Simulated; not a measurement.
Runs of the program on CuSiO3. Symmetry: Pmma, No. 51, orthorhombic system. The conventional cell has a = 8.958 Å, b = 2.860 Å, c = 4.918 Å, α = 90.00°, β = 90.00°, γ = 90.00°. Cu (site symmetry 2/m) is surrounded by 4 O at 1.93 Å. Around Si (site symmetry mm2) lie 4 O at 1.64 to 1.67 Å. O (site symmetry mm2) has 2 Si at 1.67 Å as nearest neighbours. O (site symmetry m) is surrounded by 1 Si at 1.64 Å. The cell is a database's computed one.

| U | gap on the mesh (eV) | pressure (GPa) | largest force (eV/Å) |
| --- | --- | --- | --- |
| Cu d U = 3 eV | none | -2.7 | (c) |
| Cu d U = 5 eV | none | (b) | 0.37 |
| Cu d U = 1 eV | none | -3.0 | 0.55 |
| Cu d U = 6 eV | none | -2.1 | 0.32 |
| Cu d U = 4 eV | none | -2.5 | (a) |

Alike in all rows: task projected density of states; level PBEsol+U; potentials or basis built-in PAW; no spin polarisation; cell as given; k mesh 3 × 9 × 6; cutoff (eV) 420; smearing fermi-dirac 0.05 eV.

**Question.** Fill in the values left out.

**Answer.** (a) 0.42; (b) -2.3; (c) 0.46.

Caveats: the run has no spin polarisation; U without spin polarisation on a metal has little footing; the PAW data sets come from PBE, with cores solved anew for the run's functional, which leaves a small shift of forces and pressure; the density of states is complete only up to the lowest level of the last band computed.

A gap of «none» marks a metal or a gap under the smearing width.

Time and hardware: 5 timed runs behind this (inputs of 10 atoms) took 6.9 to 7.3 s of wall time each (median 7 s), on 4 threads of AMD EPYC 9R45 (Zen 5). Launch command: `dft run input.yaml --threads 4 --pin off --max-ram 11264MiB --backend cpu --events-out ev --progress --plain --runs-dir out`. The hosts were shared, and the program was a development build.
